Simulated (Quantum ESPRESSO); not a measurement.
# Ir3Rh4 in Quantum ESPRESSO: further runs, part 2 of 2

Quantum ESPRESSO 7.5. The steps go on from the part before.

## Step 3: Work function, PBE

File pw.in:

```
&CONTROL
  calculation = 'scf'
  prefix = 'pwscf'
  outdir = './tmp'
  pseudo_dir = './pseudo'
  tprnfor = .true.
  disk_io = 'low'
/
&SYSTEM
  ibrav = 0
  celldm(1) = 8
  nat = 7
  ntyp = 2
  ecutwfc = 70
  ecutrho = 282
  nbnd = 76
  occupations = 'smearing'
  smearing = 'fd'
  degauss = 0.00367493
/
&ELECTRONS
  conv_thr = 7d-09
  electron_maxstep = 150
  mixing_beta = 0.3
  mixing_mode = 'local-TF'
/
ATOMIC_SPECIES
Rh   102.9055 Rh.upf
Ir   192.2170 Ir.upf
CELL_PARAMETERS alat
  0.6398731169407  -0.0000000000000   0.0000000000000
 -0.3199365584619   0.5541463744645   0.0000000000000
  0.0000000000000   0.0000000000000   6.6740340062516
ATOMIC_POSITIONS crystal
Rh     0.3333333333    0.6666666667    0.2654493879
Ir     0.6666666667    0.3333333333    0.3436329253
Rh     0.0000000000    0.0000000000    0.4218164626
Ir     0.3333333333    0.6666666667    0.5000000000
Rh     0.6666666666    0.3333333333    0.5781835374
Ir     0.0000000000    0.0000000000    0.6563670747
Rh     0.3333333333    0.6666666666    0.7345506121
K_POINTS automatic
9 9 1 0 0 0
```

File pp_density.in:

```
&INPUTPP
  prefix = 'pwscf'
  outdir = './tmp'
  filplot = 'density.dat'
  plot_num = 0
/
&PLOT
  nfile = 1
  filepp(1) = 'density.dat'
  iflag = 3
  output_format = 6
  fileout = 'density.cube'
/
```

File pp_potential.in:

```
&INPUTPP
  prefix = 'pwscf'
  outdir = './tmp'
  filplot = 'potential.dat'
  plot_num = 11
/
&PLOT
  nfile = 1
  filepp(1) = 'potential.dat'
  iflag = 3
  output_format = 6
  fileout = 'potential.cube'
/
```

File pp_elf.in:

```
&INPUTPP
  prefix = 'pwscf'
  outdir = './tmp'
  filplot = 'elf.dat'
  plot_num = 8
/
&PLOT
  nfile = 1
  filepp(1) = 'elf.dat'
  iflag = 3
  output_format = 6
  fileout = 'elf.cube'
/
```

Potentials or basis: PseudoDojo 0.4.1 SR PBE standard.

Command:

```bash
$ OMP_NUM_THREADS=1 mpirun -n 2 pw.x -nk 2 -in pw.in > pw.out
$ OMP_NUM_THREADS=1 mpirun -n 1 pp.x -in pp_density.in > pp_density.out
$ OMP_NUM_THREADS=1 mpirun -n 1 pp.x -in pp_potential.in > pp_potential.out
$ OMP_NUM_THREADS=1 mpirun -n 1 pp.x -in pp_elf.in > pp_elf.out
```

pw.out:

```text
This program is part of the open-source Quantum ESPRESSO suite
     for quantum simulation of materials; please cite
[... 6 lines left out ...]
     using ibrav=0 with symmetry is DISCOURAGED, use correct ibrav instead

     K-points division:     npool     =       2
     Subspace diagonalization in iterative solution of the eigenvalue problem:
     a serial algorithm will be used

     G-vector sticks info
     --------------------
     sticks:   dense  smooth     PW     G-vecs:    dense   smooth      PW
     Sum         511     511    151                97083    96063   15895

     Using Slab Decomposition

     bravais-lattice index     =            0
     lattice parameter (alat)  =       8.0000  a.u.
     unit-cell volume          =    1211.6487 (a.u.)^3
     number of atoms/cell      =            7
     number of atomic types    =            2
     number of electrons       =       119.00
     number of Kohn-Sham states=           76
[... 382 lines left out ...]
     5.5836   5.5836   5.9789   5.9789   6.0446   6.0848   6.0848   6.3301
     6.3304   6.9619   6.9619   7.4735   7.6689   7.6689   8.3574   8.3574
     8.3632   8.3632   9.1748   9.2556   9.2587   9.2587   9.6390   9.6390
    10.6091  10.7254  10.8833  10.8833  11.2801  11.2801  11.2809  16.3399
    16.4018  16.4018  17.5836  17.7424  17.7424  18.1090  18.1090  18.8217
    19.5807  19.6035  19.6035  20.1658

     the Fermi energy is    10.7591 ev

!    total energy              =   -1629.13594499 Ry
     estimated scf accuracy    <          1.5E-09 Ry
     smearing contrib. (-TS)   =      -0.00562057 Ry
     internal energy E=F+TS    =   -1629.13032442 Ry

     The total energy is F=E-TS. E is the sum of the following terms:
     one-electron contribution =  -14848.74450309 Ry
     hartree contribution      =    7455.61915142 Ry
     xc contribution           =    -282.34526268 Ry
     ewald contribution        =    6046.34028993 Ry

     convergence has been achieved in  18 iterations

     Forces acting on atoms (cartesian axes, Ry/au):

     atom    1 type  1   force =     0.00000000    0.00000000    0.01135936
     atom    2 type  2   force =     0.00000000    0.00000000   -0.01316232
     atom    3 type  1   force =     0.00000000    0.00000000   -0.00875973
     atom    4 type  2   force =     0.00000000    0.00000000    0.00000000
     atom    5 type  1   force =     0.00000000    0.00000000    0.00875973
     atom    6 type  2   force =    -0.00000000    0.00000000    0.01316232
     atom    7 type  1   force =     0.00000000   -0.00000000   -0.01135936

     Total force =     0.027532     Total SCF correction =     0.000104

=------------------------------------------------------------------------------=
   JOB DONE.
=------------------------------------------------------------------------------=
```

Wall time 8.1 min (2 MPI ranks of Intel Xeon at 2.50GHz (Skylake/Cascade Lake), shared host); peak memory 0.6 GiB.

The run converged, but some of its settings lie outside the range that counts as converged, so its numbers aren't taken as properties of the slab.

Results:

```
Free energy                     : -22165.5237 eV
Largest force                   : 0.338 eV/Å
Band gap on the k mesh          : none (metal or under the smearing width)
Work function of the upper face : 5.02 eV
Work function of the lower face : 5.02 eV
```

## Step 4: Work function, PBE

pw.in, as its differences from that of step 3:

```diff
@@ -13,4 +13,3 @@
   ntyp = 2
-  ecutwfc = 70
-  ecutrho = 282
+  ecutwfc = 88
   nbnd = 76
```

pp_density.in is that of step 3.

pp_potential.in is that of step 3.

pp_elf.in is that of step 3.

Potentials or basis: PseudoDojo 0.4.1 SR PBE standard.

Command:

```bash
$ OMP_NUM_THREADS=1 mpirun -n 2 pw.x -nk 2 -in pw.in > pw.out
$ OMP_NUM_THREADS=1 mpirun -n 1 pp.x -in pp_density.in > pp_density.out
$ OMP_NUM_THREADS=1 mpirun -n 1 pp.x -in pp_potential.in > pp_potential.out
$ OMP_NUM_THREADS=1 mpirun -n 1 pp.x -in pp_elf.in > pp_elf.out
```

pw.out:

```text
This program is part of the open-source Quantum ESPRESSO suite
     for quantum simulation of materials; please cite
[... 6 lines left out ...]
     using ibrav=0 with symmetry is DISCOURAGED, use correct ibrav instead

     K-points division:     npool     =       2
     Subspace diagonalization in iterative solution of the eigenvalue problem:
     a serial algorithm will be used

     G-vector sticks info
     --------------------
     sticks:   dense  smooth     PW     G-vecs:    dense   smooth      PW
     Sum         649     649    187               135295   135295   21695

     Using Slab Decomposition

     bravais-lattice index     =            0
     lattice parameter (alat)  =       8.0000  a.u.
     unit-cell volume          =    1211.6487 (a.u.)^3
     number of atoms/cell      =            7
     number of atomic types    =            2
     number of electrons       =       119.00
     number of Kohn-Sham states=           76
[... 376 lines left out ...]
     5.5835   5.5835   5.9787   5.9787   6.0443   6.0846   6.0846   6.3300
     6.3303   6.9616   6.9616   7.4734   7.6687   7.6687   8.3573   8.3573
     8.3632   8.3632   9.1748   9.2557   9.2588   9.2588   9.6391   9.6391
    10.6093  10.7254  10.8834  10.8834  11.2803  11.2803  11.2811  16.3394
    16.4014  16.4014  17.5824  17.7411  17.7411  18.1081  18.1081  18.8201
    19.5784  19.6021  19.6021  20.1645

     the Fermi energy is    10.7591 ev

!    total energy              =   -1629.15673117 Ry
     estimated scf accuracy    <          2.0E-09 Ry
     smearing contrib. (-TS)   =      -0.00562040 Ry
     internal energy E=F+TS    =   -1629.15111076 Ry

     The total energy is F=E-TS. E is the sum of the following terms:
     one-electron contribution =  -14848.78445537 Ry
     hartree contribution      =    7455.64282386 Ry
     xc contribution           =    -282.34976918 Ry
     ewald contribution        =    6046.34028993 Ry

     convergence has been achieved in  18 iterations

     Forces acting on atoms (cartesian axes, Ry/au):

     atom    1 type  1   force =    -0.00000000   -0.00000000    0.01139524
     atom    2 type  2   force =     0.00000000    0.00000000   -0.01315534
     atom    3 type  1   force =     0.00000000    0.00000000   -0.00876822
     atom    4 type  2   force =     0.00000000    0.00000000    0.00000000
     atom    5 type  1   force =     0.00000000    0.00000000    0.00876822
     atom    6 type  2   force =     0.00000000   -0.00000000    0.01315534
     atom    7 type  1   force =     0.00000000    0.00000000   -0.01139524

     Total force =     0.027561     Total SCF correction =     0.000339

=------------------------------------------------------------------------------=
   JOB DONE.
=------------------------------------------------------------------------------=
```

Run time: 12 min. Hardware: 2 MPI ranks of Intel Xeon at 2.50GHz (Skylake/Cascade Lake), shared host; peak memory 0.88 GiB.

What came out:

```
Free energy                     : -22165.8065 eV
Largest force                   : 0.338 eV/Å
Band gap on the k mesh          : none (metal or under the smearing width)
Work function of the upper face : 5.02 eV
Work function of the lower face : 5.02 eV
```

Forces on the atoms (eV/Å):
```
Rh   0.000  0.000  0.293
Ir   0.000  0.000 -0.338
Rh   0.000  0.000 -0.225
Ir   0.000  0.000  0.000
Rh   0.000  0.000  0.225
Ir   0.000  0.000  0.338
Rh   0.000  0.000 -0.293
```

Levels at points of the mesh, in eV from the Fermi level:
```
           k point  band 55  band 56  band 57  band 58  band 59  band 60  band 61  band 62  band 63  band 64
(0.00, 0.00, 0.00)    -1.24    -1.16    -1.16    -1.12    -1.12    -0.83    -0.83    -0.65    -0.65    -0.06
```
